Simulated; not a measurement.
LuAl₂Ge₂: pressure and energy above given cell as volume ratio varies

Plane-wave density functional theory, PAW datasets, Gaussian smearing 0.05 eV: equation of state, the given cell scaled in volume with shape and atoms relaxed at each volume. The results are calculated, by an electronic-structure code.

The cell before it is scaled or strained (space group P-3m1, No. 164):
```
CELL_PARAMETERS angstrom
4.28140 0.00000 0.00000
-2.14070 3.70780 0.00000
0.00000 0.00000 6.43960
ATOMIC_POSITIONS crystal
Lu 0.00000 0.00000 0.00000
Al 0.33330 0.66670 0.65090
Al 0.66670 0.33330 0.34910
Ge 0.33330 0.66670 0.25150
Ge 0.66670 0.33330 0.74850
```

Settings of every row: paw set soft_2; functional PBE; spin treatment none; moment partition spheres; spin axis none; wave cutoff 420 eV; k mesh 8x8x4; symmetry use detected.

Atom hubbard u: 0 on all atoms.

```
row  volume ratio  V (Å³/atom)  pressure (GPa)  energy above given cell (meV per atom)
  1         0.945       19.321               ?                                       ?
  2          0.96       19.627           3.247                                       8
  3          0.98       20.036            1.54                                    1.95
  4             1       20.445           0.011                                       0
  5          1.02       20.854          -1.362                                    1.75
  6          1.04       21.263            -2.6                                    6.81
  7          1.07       21.876          -4.209                                   19.94
  8           1.1        22.49          -5.507                                   38.58
```

Question: what pressure and energy above given cell should row 1 give?

Worked fit of pressure. Take u = (V_r/V)^(2/3) − 1 with V_r = 20.854 Å³ an atom, which is twice the finite (Eulerian) strain; such expansions in the strain, on which the Birch-Murnaghan equation of state is built, carry the rest volume and the bulk modulus. The shown rows have u = 0.04125, 0.02704, 0.01329, 0, -0.01286, -0.03139, -0.0491. Least squares give pressure = −1.3704 + 99.433 × u + 305.14 × u² GPa; a straight line predicts inner rows, each left out in turn, worse (root mean square 0.21 against 0.013 GPa). The rows lie off it by -0.003, -0.001, 0.006, 0.008, -0.001, -0.018, 0.010 (root mean square 0.0087 GPa). The pressure vanishes at u = 0.0132, or V = 20.45 Å³ an atom, and there the bulk modulus with shape and atoms relaxed is B = −V dP/dV = (2/3)(1 + u) dP/du = 72.6 GPa. The withheld row has u = 0.05222, so the fit gives −1.3704 + 99.433 × (0.05222) + 305.14 × (0.05222)² = 4.654 GPa.

The calculation gave 4.648 GPa. The fit lies 0.006 GPa (0.059 % of the column's range) above it; its largest miss of a shown row is 0.018 GPa. This row lies beyond the range of the fit.

Worked fit of energy above given cell. Take u = (V_r/V)^(2/3) − 1 with V_r = 20.854 Å³ an atom, which is twice the finite (Eulerian) strain; such expansions in the strain, on which the Birch-Murnaghan equation of state is built, carry the rest volume and the bulk modulus. The shown rows have u = 0.04125, 0.02704, 0.01329, 0, -0.01286, -0.03139, -0.0491. Least squares give energy above given cell = 1.764 − 266.93 × u + 10005.1 × u² + 3351 × u³ meV per atom; a parabola predicts inner rows, each left out in turn, worse (root mean square 0.094 against 0.054 meV per atom). The rows lie off it by -0.01, 0.02, 0.01, -0.01, -0.03, 0.04, -0.01. Its lowest point lies at u = 0.0133, or V = 20.45 Å³ an atom, and the curvature there gives the bulk modulus with shape and atoms relaxed, B = (4/9)(1 + u)² E″(u)/V = 72.5 GPa. The withheld row has u = 0.05222, so the fit gives 1.764 − 266.93 × (0.05222) + 10005.1 × (0.05222)² + 3351 × (0.05222)³ = 15.59 meV per atom.

The calculation gave 15.54 meV per atom. The fit lies 0.05 meV per atom (0.13 % of the column's range) above it; its largest miss of a shown row is 0.04 meV per atom. This row lies beyond the range of the fit.

Wall time of the runs with 5 atoms in the input, where recorded: PBE fixed-volume relaxation (7 runs), 2.2 to 2.8 s each; PBE single point, 11 s. They ran on 4 threads of AMD EPYC 9R45 (Zen 5). Launch command: `dft run input.yaml --threads 4 --pin off --max-ram 8192MiB --backend cpu --events-out ev --progress --plain --runs-dir out`. The times give a sense of scale, and aren't a controlled comparison. The hosts were shared, and the program was a development build.
